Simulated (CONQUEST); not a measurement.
Crystal: SiC (Moissanite).

```
CELL_PARAMETERS angstrom
3.07600 0.00000 0.00000
0.00000 5.04800 0.00000
0.00000 0.00000 5.32779
ATOMIC_POSITIONS crystal
Si 0.00000 0.50000 0.33333
Si 0.50000 0.50000 0.83333
Si 0.00000 0.00000 0.66667
Si 0.50000 0.00000 0.16667
C 0.00000 0.88500 0.33333
C 0.50000 0.88500 0.83333
C 0.00000 0.38500 0.66667
C 0.50000 0.38500 0.16667
```

- Program: CONQUEST 1.3
- Task: single point
- Functional: PBE
- Potentials or basis: PseudoDojo NC PBE, SZP, grid cutoff 120 Ha
- k mesh: 6 × 4 × 4
- Occupations: fermi-dirac, width 0.05 eV
- Spin: no spin polarisation

On this cell: pressure 12.9 GPa; largest force 0.924 eV/Å; band gap on the k mesh 2.43 eV.

The same run follows on a disturbed copy (atoms moved at random, drawn with an rms of 0.05 Å):

```
Si C
1.0
     3.07600    0.00000    0.00000
     0.00000    5.04800    0.00000
     0.00000    0.00000    5.32779
Si C
4 4
Direct
  0.49312 0.50824 0.83088
  0.99312 0.50824 0.33088
  0.49343 0.00133 0.16720
  0.99343 0.00133 0.66720
  0.49583 0.88747 0.84341
  0.99583 0.88747 0.34341
  0.49802 0.38002 0.17107
  0.99802 0.38002 0.67107
```

**Question.** What does the disturbed cell give?

**Answer.** The energy moves by +8.5 meV/atom; pressure 12.9 GPa; largest force 1.710 eV/Å; band gap on the k mesh 2.34 eV.

Forces in eV/Å, atoms in the order of the input:
```
Si   0.348 -0.260  0.826
Si   0.348 -0.260  0.826
Si   0.163  1.079  1.262
Si   0.163  1.079  1.262
C   -0.147 -1.010 -1.372
C   -0.147 -1.010 -1.372
C   -0.355  0.193 -0.718
C   -0.355  0.193 -0.718
```

Stress tensor (GPa, compression positive):
```
12.65  0.73  0.36
 0.73 10.59  2.94
 0.36  2.94 15.58
```

Caveats: the atomic basis is small; the basis of atomic orbitals isn't converged, which shifts pressures, moduli and gaps; the box holds several primitive cells, so bands are folded and the points are those of the box's own zone (some runs).

A k mesh can miss the band edges.

Time and hardware: of two timed runs behind this (PBE single point), the shorter took 39 s of wall time and the longer 42 s, on one thread of Intel Xeon Platinum 8488C (Sapphire Rapids). Launch command: `Conquest`. The hosts were shared, so the times are rough.
